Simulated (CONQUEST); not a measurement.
YSn3:

```
Sn Y
1.0
     4.70033    0.00000    0.00000
     0.00000    4.70033    0.00000
     0.00000    0.00000    4.70033
Sn Y
3 1
Direct
  0.50000 0.50000 0.00000
  0.50000 0.00000 0.50000
  0.00000 0.50000 0.50000
  0.00000 0.00000 0.00000
```

The cell is a database's computed one.

```yaml
Program: CONQUEST 1.3
Task: single point
Functional: PBE
Potentials_or_basis: PseudoDojo NC PBE, DZP, grid cutoff 120 Ha
k_mesh: 5 × 5 × 5
Occupations: fermi-dirac, width 0.05 eV
Spin: no spin polarisation
```

On this cell: pressure 1.9 GPa; largest force zero by symmetry; band gap on the k mesh none (metal or under the smearing width).

The same run follows on a disturbed copy (atoms moved at random, drawn with an rms of 0.05 Å):

```
CELL_PARAMETERS angstrom
4.70033 0.00000 0.00000
0.00000 4.70033 0.00000
0.00000 0.00000 4.70033
ATOMIC_POSITIONS crystal
Sn 0.48791 0.50027 0.00810
Sn 0.49578 0.00481 0.50834
Sn 0.99486 0.49915 0.50088
Y 0.00706 0.01381 0.00191
```

Q: What changes?

A: The energy (extrapolated to zero smearing) moves by +7.0 meV/atom; pressure 2.0 GPa; largest force 0.467 eV/Å; band gap on the k mesh none (metal or under the smearing width).

Forces on the atoms (eV/Å):
```
Sn   0.287  0.205 -0.027
Sn   0.143 -0.113 -0.086
Sn  -0.089  0.222  0.062
Y   -0.344 -0.314  0.042
```

Stress tensor (GPa, compression positive):
```
 2.05  0.10 -0.04
 0.10  1.97  0.02
-0.04  0.02  2.11
```

Caveats: the basis of atomic orbitals isn't converged, which shifts pressures, moduli and gaps.

Of two timed runs behind this (PBE single point), the shorter took 56 s of wall time and the longer 61 s, on one thread of Intel Xeon Platinum 8488C (Sapphire Rapids). Launch command: `OMP_NUM_THREADS=1 Conquest`. The hosts were shared with other jobs, which can slow a run.
